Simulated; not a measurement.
ScBi under changes of volume

One of the cells (27.328 Å³/atom); the others are scaled copies at fixed shape and fractional positions:

```
CELL_PARAMETERS angstrom
0.00000 3.01210 3.01210
3.01210 0.00000 3.01210
3.01210 3.01210 0.00000
ATOMIC_POSITIONS crystal
Bi 0.00000 0.00000 0.00000
Sc 0.50000 0.50000 0.50000
```

The cell comes from a database or a generator and needn't be the stable form of this composition.

```yaml
Program: an electronic-structure code
Functional: PBE
Potentials_or_basis: all-electron LAPW, scalar-relativistic
Cutoff: 221 eV (chosen from the basis error)
Basis_error_allowed: 0.0005 eV/atom
k_mesh: 8 × 8 × 8
Occupations: fermi-dirac, width 0.05 eV
Spin: no spin polarisation
```

```csv
volume (Å³/atom),energy over the lowest point (meV/atom),pressure (GPa)
25.688,22.76,4.4
26.235,10.38,2.9
26.781,?,?
27.328,0.00,0.2
27.875,1.09,-0.9
28.421,5.83,-1.9
28.968,13.86,-2.8
```

Question: What does the run at 26.781 Å³/atom give?

Answer: Energy over the lowest point 2.95 meV/atom; pressure 1.5 GPa.

Worked out: A Birch-Murnaghan fit of order 3 (a polynomial in V^(-2/3)) to the other rows has its minimum at 27.45 Å³/atom with B0 = V·E''(V) = 58 GPa and B' = 4.1. It gives 2.96 meV/atom at 26.781 Å³/atom, against the run's 2.95, and -dE/dV = 1.5 GPa, against 1.5.

Energies are extrapolated to zero smearing.

Cost: 7 timed runs behind this (PBE single point; inputs of 2 atoms) took 4.9 to 6.3 s of wall time each (median 5.3 s), on one thread of Intel Xeon 6975P-C (Granite Rapids). Launch command: `dft run input.yaml --threads 1 --pin off --max-ram 3072MiB --backend cpu --events-out ev --progress --plain --runs-dir out`. The hosts were shared, and the program was a development build.
